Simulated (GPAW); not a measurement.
Ta2CN:

```
Ta N C
1.0
     3.14677    0.00000    0.00000
     0.00000    3.14677    0.00000
     0.00000    0.00000    4.45770
Ta N C
2 1 1
Direct
  0.50000 0.50000 0.50000
  0.00000 0.00000 0.00000
  0.50000 0.50000 0.00000
  0.00000 0.00000 0.50000
```

The cell comes from a database or a generator and needn't be the stable form of this composition.

Base run:

| Property | Result |
| --- | --- |
| Program | GPAW 26.7.0 |
| Functional | PBEsol |
| Potentials or basis | PAW data sets generated in the run's folder for this functional |
| Cutoff | 800 eV |
| Basis | pw |
| k mesh | 7 × 7 × 5 |
| Occupations | fermi-dirac, width 0.05 eV |
| Spin | no spin polarisation |
| Hubbard terms | Ta d U = 1 eV |

Its results: pressure -7.5 GPa.

The run is repeated on the same cell with these changes: hubbard terms from Ta d U = 1 eV to Ta d U = 2 eV. What comes out?

Pressure -5.0 GPa.

Caveats: U without spin polarisation on a metal has little footing.

Cost: of two timed runs behind this (PBEsol+U band structure; inputs of 4 atoms), the shorter took 47 s of wall time and the longer 50 s, on one thread of AMD EPYC 9R45 (Zen 5). The hosts were shared with other jobs.
